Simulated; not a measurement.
The cell comes from COD entry 9008977, which wasn't checked; take it as a given geometry.

An input for HgF: DFT, PBE, all-electron PAW with datasets made for the crystal, scalar-relativistic.

Command: `dft run input.yaml --threads 1 --pin off --max-ram 4096MiB --backend cpu --events-out ev --progress --plain --runs-dir out` The run took 44 s on 1 thread of Arm Neoverse V2, with other jobs on the host, peak memory 1 GiB.

```yaml
crystal:
  lattice:
    - [-1.83, 1.83, 5.45]
    - [1.83, -1.83, 5.45]
    - [1.83, 1.83, -5.45]
  atoms:
    - { symbol: Hg, position: [0.111, 0.111, 0.0] }
    - { symbol: Hg, position: [0.889, 0.889, 0.0] }
    - { symbol: F, position: [0.323, 0.323, 0.0] }
    - { symbol: F, position: [0.677, 0.677, 0.0] }
kpoints:
  mp_grid: { grid: [10, 10, 10] }
  band_path:
    path:
      - [0.0, 0.0, 0.0]
      - [0.0, 0.0, 0.5]
      - [0.25, 0.25, 0.25]
      - [0.0, 0.5, 0.0]
      - [0.0, 0.0, 0.0]
      - [0.5, 0.5, -0.5]
      - [0.2781870213, 0.7218129787, -0.2781870213]
      - [-0.2781870213, 0.2781870213, 0.2781870213]
      - [0.0, 0.0, 0.0]
    npoints: 8
scf:
  occupations: { method: fermi_dirac, width: 0.02 }
hamiltonian:
  xc: pbe
  pseudopotentials: { kind: all_electron, datasets: crystal }
output:
  forces: true
  stress: true
  eigenvalues: true
  efg: { contact_densities: true }
```

Set-up and iterations as logged by the program (the results part is left out, to be predicted):

```
basis.fft_grid_basis auto: the FFT boxes are laid along the combinations [[1, 0, 1], [0, 1, 1], [0, 0, 1]] of the cell's own vectors, 3.660, 3.660 and 6.033 Å long. The dense box has 24×24×40 points. Along the cell's own vectors, as sized, it would have 40×40×40, 2.78 times as many. Of the 16 symmetry operations that the crystal satisfies within crystal.symmetry.tolerance (time reversal apart; of a slab, those that keep its plane) the dense box along the cell's own vectors carries 16, and the one as laid loses 12 of those. basis.fft_grid_basis: typed keeps the cell's own vectors: state it where this run's energies or levels are differenced outside the engine with another run's, or held beside a run that keeps those vectors.
hamiltonian.pseudopotentials.datasets: crystal makes datasets for this crystal and solves the spheres of its atoms anew in each pass: cutoff 360.0 eV, the density's 1440.0 eV; for an error of 0.50 meV an atom under PBE, 2.0 meV for the cell; an energy difference from a run of another recipe may be off by several times the error for the cell, under r2SCAN by more, where some 0.1 meV an atom stays at smaller errors; F in spheres of 1.101 Å, 7 of its electrons in bands; Hg in spheres of 1.207 Å, 12 of its electrons in bands, 8 on its site; only band paths and densities of states list, in semicore columns, the levels of the semicore shells that are solved separately: 5s of Hg, 5p of Hg
Engine: dft
Pseudopotentials: kind: all_electron
Pseudopotential: Hg, paw, valence charge 20, recommended cutoff 360 eV (normal), Koelling and Harmon's equation, gaussian nucleus
Pseudopotential: F, paw, valence charge 7, recommended cutoff 360 eV (normal), Koelling and Harmon's equation, gaussian nucleus
Functional definition: PBE
  parameter kappa = 0.804
  parameter beta = 0.06672455060314922
  exchange = pbe_x(kappa = kappa, mu = beta*pi^2/3)
  correlation = pbe_c(beta = beta)
Crystal: 4 atoms, lattice volume = 73.006 Å³
Basis set: ecut = 360 eV, 1145 PW (Γ), FFT grids on a1+a3, a2+a3, a3, exchange–correlation on 48×48×80 points (8 copies of the dense FFT grid, shifted against one another)
Bands: 23, of which v1, the nominal top of the filled ones, is band 19 counted from 1 (18 counted from 0)
Symmetry: 16 space group operations
Space group: I4/mmm (ITA 139), of the structure as read, at distance tolerance 4.2e-5 Å
k-points: 102 of 1000
Non-local potential: Hg, projectors of the file, l = 0: 1, l = 1: 1, l = 2: 2
Non-local potential: F, projectors of the file, l = 0: 2, l = 1: 2
PAW form: soft (Blöchl's): semilocal exchange-correlation on the pseudo side does not see the compensation charge
PAW one-centre angular grid: Hg, 590 points (default); XC on its mesh's 1769 points in the sphere
PAW one-centre angular grid: F, 110 points (default); XC on its mesh's 1961 points in the sphere
Initial density: superposition of atomic densities (neutral atoms: chi_scale 0, normalization atom)
Initial wavefunctions: pseudopotential atomic-orbital guess
Functional: x = pbe(κ = 0.804, μ = 0.2195149727645171), c = pbe(β = 0.06672455060314922)
iter 1 solved again at ethr=1.97e-2 eV; its pass at ethr=1.00e-1 eV (dr2=7.49e0 eV) is discarded
SCF iter   1: F=—  HF=-1073098.727685 eV  |F-HF|=—  |Δ(HF+E_count)|=         —  Δρ=9.44e-2  dr2=7.58e0  ethr=1.97e-2  ⟨swp⟩=2.1  Hψ=11751  notcnv=0
iter 2 solved again at ethr=1.17e-3 eV; its pass at ethr=1.97e-2 eV (dr2=4.44e-1 eV) is discarded
SCF iter   2: F=—  HF=-1073096.555296 eV  |F-HF|=—  |Δ(HF+E_count)|=    2.17e0  Δρ=3.07e-2  dr2=4.40e-1  ethr=1.17e-3  ⟨swp⟩=2.3  Hψ=10489  notcnv=0  defer=12
SCF iter   3: F=—  HF=-1073096.320143 eV  |F-HF|=—  |Δ(HF+E_count)|=   2.35e-1  Δρ=1.81e-2  dr2=3.22e-1  ethr=1.16e-3  ⟨swp⟩=3.1  Hψ=5504  notcnv=0  defer=7
SCF iter   4: F=—  HF=-1073096.243508 eV  |F-HF|=—  |Δ(HF+E_count)|=   7.66e-2  Δρ=8.38e-3  dr2=3.97e-2  ethr=8.47e-4  ⟨swp⟩=3.1  Hψ=5994  notcnv=0  defer=12
SCF iter   5: F=—  HF=-1073096.231862 eV  |F-HF|=—  |Δ(HF+E_count)|=   1.16e-2  Δρ=2.91e-3  dr2=3.63e-3  ethr=1.05e-4  ⟨swp⟩=3.3  Hψ=5249  notcnv=0  defer=24
SCF iter   6: F=—  HF=-1073096.233043 eV  |F-HF|=—  |Δ(HF+E_count)|=   1.18e-3  Δρ=4.37e-4  dr2=1.70e-4  ethr=9.55e-6  ⟨swp⟩=3.2  Hψ=5019  notcnv=0  defer=16
SCF iter   7: F=—  HF=-1073096.233078 eV  |F-HF|=—  |Δ(HF+E_count)|=   3.54e-5  Δρ=1.52e-4  dr2=2.61e-5  ethr=4.47e-7  ⟨swp⟩=3.1  Hψ=5889  notcnv=0  defer=8
SCF iter   8: F=—  HF=-1073096.232989 eV  |F-HF|=—  |Δ(HF+E_count)|=   8.94e-5  Δρ=4.27e-5  dr2=1.37e-6  ethr=6.86e-8  ⟨swp⟩=3.1  Hψ=4914  notcnv=0  defer=6
SCF iter   9: F=—  HF=-1073096.232990 eV  |F-HF|=—  |Δ(HF+E_count)|=   1.78e-6  Δρ=1.44e-5  dr2=1.47e-7  ethr=3.62e-9  ⟨swp⟩=3.1  Hψ=5332  notcnv=0  defer=6
SCF iter  10: F=-1073096.232991 eV  HF=-1073096.232991 eV  |F-HF|=1.86e-9  |Δ(HF+E_count)|=   2.14e-7  Δρ=6.90e-6  dr2=3.11e-8  ethr=3.86e-10  ⟨swp⟩=3.0  Hψ=5025  notcnv=0  defer=5
```

(1) What pressure will this run report?

(2) How large will the largest force be?

(3) Is there a band gap?

## Answers

(1) 3.96 GPa (positive in compression).

(2) 2.566 eV/Å.

(3) 1.36 eV, indirect from the line P (0.25, 0.25, 0.25)–N (0, 0.5, 0) to M (0.5, 0.5, -0.5).
